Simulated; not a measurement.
**Two states of Cr2SiO4**

```
CELL_PARAMETERS angstrom
0.00000 5.58486 4.79681
2.85118 0.00000 4.79681
2.85118 5.58486 0.00000
ATOMIC_POSITIONS crystal
Cr 0.48160 0.48160 0.76840
Cr 0.76840 0.76840 0.48160
Cr 0.51840 0.51840 0.23160
Cr 0.23160 0.23160 0.51840
Si 0.12500 0.12500 0.12500
Si 0.87500 0.87500 0.87500
O 0.32290 0.14010 0.77470
O 0.14010 0.32290 0.26230
O 0.26230 0.77470 0.14010
O 0.77470 0.26230 0.32290
O 0.67710 0.85990 0.22530
O 0.85990 0.67710 0.73770
O 0.73770 0.22530 0.85990
O 0.22530 0.73770 0.67710
```

Level: PBE; 420 eV; 4×4×4 Γ-centred mesh; fermi-dirac occupations (width 0.1 eV); the program, fixed geometry.

State A: Cr1 down, Cr2 up, Cr3 up, Cr4 down (collinear spin). State B: Cr1 up, Cr2 down, Cr3 up, Cr4 down (collinear spin).

Compare the two self-consistent states.

State A is lower by 3.9 meV an atom at zero smearing.

```
state  free energy (meV/atom)  largest moment in a small sphere (μB)  net moment (μB/cell)  gap on mesh (eV)  pressure (GPa)  largest force (eV/Å)
    A                     0.0                                   2.82                  0.00              1.45             1.7                  0.55
    B                     3.9                                   2.83                  0.00              1.32             1.9                  0.52
```

Origin: a database entry at a rescaled volume.

Of two timed runs behind this (inputs of 14 atoms), the shorter took 78 s of wall time and the longer 2.8 min, on 2 threads (processor not recorded). The program was a development build.
